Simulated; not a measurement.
CO2 on a (100) slab of GaN (P6_3mc (No. 186)), 6 planes, outer planes GaN (top) and GaN (bottom), 1 a cell of 33.3 Å², relaxed and still whole (its atoms last):

```
CELL_PARAMETERS angstrom
6.39313 0.00000 0.00000
0.00000 5.20857 0.00000
0.00000 0.00000 26.53788
ATOMIC_POSITIONS crystal
Ga 0.50000 0.00081 0.30146
Ga 0.00000 0.00081 0.30146
N 0.50000 0.62419 0.30146
N 0.00000 0.62419 0.30146
Ga 0.75000 0.50081 0.33623
Ga 0.25000 0.50081 0.33623
N 0.75000 0.12419 0.33623
N 0.25000 0.12419 0.33623
Ga 0.75000 0.00081 0.40577
Ga 0.25000 0.00081 0.40577
N 0.75000 0.62419 0.40577
N 0.25000 0.62419 0.40577
Ga 0.99725 0.50325 0.44058
Ga 0.50283 0.50309 0.44061
N 0.99973 0.12671 0.43854
N 0.50026 0.12653 0.43859
Ga 0.01035 0.00363 0.50865
Ga 0.48980 0.00323 0.50876
N 0.99670 0.63058 0.51243
N 0.50398 0.63025 0.51253
Ga 0.25023 0.47880 0.53551
Ga 0.75072 0.53270 0.55336
N 0.24996 0.12864 0.54249
N 0.74982 0.13831 0.53619
O 0.75118 0.84938 0.60362
C 0.75190 0.08153 0.58787
O 0.75421 0.28633 0.61525
```

Theory: DFT PBE+D3(BJ), scalar-relativistic, plane waves, PAW. Cutoff 420 eV; k points 3×3×1 on the computed 27-atom cell (Γ-centred); Gaussian smearing, width 0.05 eV; no spin polarisation. The cell repeats along c with a dipole correction in the vacuum.

It binds with 1.53 eV a molecule against the clean slab and the free molecule (no zero-point or thermal terms); its shortest contact is C–N 1.40 Å. Take first-order desorption with no barrier to adsorption, no reaction on the face and an assumed prefactor of 10^13 s⁻¹.

**Question.** How long does a molecule stay at 400 K?

**Answer.** τ = ν⁻¹·exp(E/k_BT) with k_BT = 0.0345 eV: E/k_BT = 44.4, so τ ≈ 2×10^6 s. It outlasts a purge of seconds.

**Question.** Where does its peak lie in a desorption experiment heated at 2 K/s?

**Answer.** The peak obeys E/(k_B·T_p²) = (ν/β)·exp(−E/k_BT_p). Solving gives T_p ≈ 553 K (E/k_BT_p = 32.1). An error of 0.1 eV in E moves it by about 36 K, and larger molecules have larger prefactors, which lowers it.

**Question.** Is this physisorption or chemisorption?

**Answer.** The tightest contact, C–N 1.40 Å, is 0.95 times the sum of covalent radii, and deformation and lateral interaction add up to +4.12 eV. This is chemisorption.

The clean reference is an ideal cut relaxed in this small cell. Real faces with dangling bonds reconstruct or are passivated, and a lower clean face would weaken the binding, shorten τ and lower T_p.

The molecule may also break up before it leaves, which wasn't tried.

Wall time of the runs, where recorded: PBE+D3(BJ) cell relaxation (4 atoms), 4.7 s on 8 threads; PBE+D3(BJ) single point (3 runs, 3 to 27 atoms), 1.7 to 20 s each on 4 threads; PBE+D3(BJ) relaxation (5 runs, 3 to 27 atoms), 48 s to 15 min each on 1 to 4 threads. They ran on various AMD EPYC, Arm Neoverse and Intel Xeon processors (where recorded). Launch command of the longest: `dft run input.yaml --threads 4 --pin off --max-ram 12288MiB --backend cpu --events-out ev --progress --plain --runs-dir out`. This isn't a like-for-like benchmark. Some hosts were shared with other jobs. The program was a development build.
